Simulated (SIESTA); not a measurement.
P2Ru under changes of volume

One of the cells (14.424 Å³/atom); the others are scaled copies at fixed shape and fractional positions:

```xyz
6
Lattice="5.1169 0.0000 0.0000 0.0000 5.8915 0.0000 0.0000 0.0000 2.8709" Properties=species:S:1:pos:R:3 pbc="T T T"
Ru    2.5585    2.9457    1.4354
Ru    0.0000    0.0000    0.0000
P     1.7310    5.1415    1.4354
P     3.3859    0.7500    1.4354
P     4.2895    3.6957    0.0000
P     0.8274    2.1958    0.0000
```

```yaml
Program: SIESTA 5.4.2
Functional: PBEsol
Potentials_or_basis: PseudoDojo 0.4 standard (PBEsol files)
Basis: DZP (energy shift 0.003 Ry; two zetas on semicore shells)
Grid_cutoff: 800 Ry
Energy_shift: 0.003 Ry
k_mesh: 4 × 4 × 7
Occupations: fermi-dirac, width 0.05 eV
Spin: no spin polarisation
```

```tsv
volume (Å³/atom)	energy over the lowest point (meV/atom)	pressure (GPa)	gap on the mesh (eV)	largest force (eV/Å)
13.559	44.88	16.3	0.51	0.327
13.847	20.71	10.7	0.52	0.266
14.136	6.08	5.7	0.53	0.216
14.424	0.00	1.2	0.53	0.178
14.713	?	?	?	?
15.001	10.08	-6.5	0.54	0.159
15.290	24.68	-9.7	0.54	0.175
```

Question: What does the run at 14.713 Å³/atom give?

Answer: Energy over the lowest point 1.62 meV/atom; pressure -2.9 GPa; gap on the mesh 0.54 eV; largest force 0.158 eV/Å.

Worked out: A Birch-Murnaghan fit of order 3 (a polynomial in V^(-2/3)) to the other rows has its minimum at 14.50 Å³/atom with B0 = V·E''(V) = 207 GPa and B' = 4.6 at fixed shape and positions, which overstates the stiffness. It gives 1.63 meV/atom at 14.713 Å³/atom, against the run's 1.62, and -dE/dV = -2.9 GPa, against -2.9. A straight line through the other rows of the gap, of slope 0.24 eV per unit of ln V, gives 0.53 eV, against the run's 0.54.

Energies are extrapolated to zero smearing.

Caveats: an odd mesh through Γ misses points on the zone boundary, where band edges often lie; the basis of atomic orbitals isn't converged, which shifts pressures, moduli and gaps. Spin-orbit coupling on Ru is left out.

Timing: 7 timed runs behind this (PBEsol single point; inputs of 6 atoms) needed 2.4 to 2.6 min of wall time each (median 2.5 min), on one thread of Arm Neoverse V1. Launch command of the longest: `siesta P2Ru.fdf > P2Ru.out 2>&1`. The hosts were shared with other jobs, which can slow a run.
